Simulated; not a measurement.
This run on SnPt needs a look.

The input input.yaml:

```yaml
crystal:
  lattice:
    - [4.1014, 0.0, 0.0]
    - [-2.0507, 3.5519165911, 0.0]
    - [0.0, 0.0, 5.4405]
  atoms:
    - { symbol: Pt, position: [0.0, 0.0, 0.5] }
    - { symbol: Pt, position: [0.0, 0.0, 0.0] }
    - { symbol: Sn, position: [0.6666666667, 0.3333333333, 0.75] }
    - { symbol: Sn, position: [0.3333333333, 0.6666666667, 0.25] }
hamiltonian:
  xc: pbesol
  pseudopotentials: { kind: paw }
kpoints:
  mp_grid: { grid: [8, 8, 5] }
scf:
  max_iter: 100
output:
  forces: true
  stress: true
  eigenvalues: true
relax:
  f_tol: 0.01
  max_steps: 40
  cell: { stress_tol: 0.05 }
```

Potentials or basis: built-in PAW.

Run with:

```bash
$ dft run input.yaml --threads 2 --pin off --max-ram 5632MiB --backend cpu --events-out ev --progress --plain --runs-dir out
```

Output:

```text
Error: YAML parse error: `scf.occupations.method` is required: fixed only where the cell keeps a band gap throughout the run, explicit beside scf.occupations.values (under evaluate: without them), else a smearing such as fermi_dirac (scf.occupations.width is optional; its entry in the input reference gives the default)
```

Problem. How did it end, and where is the flaw?

Solution. The program refused the input. The input holds a flaw that was put in on purpose: no occupation method (scf.occupations = left out).

A sound run on the same cell differs in these lines of the main input:
```diff
@@ -17 +17 @@
-  max_iter: 100
+  occupations: { method: fermi_dirac, width: 0.05 }
```
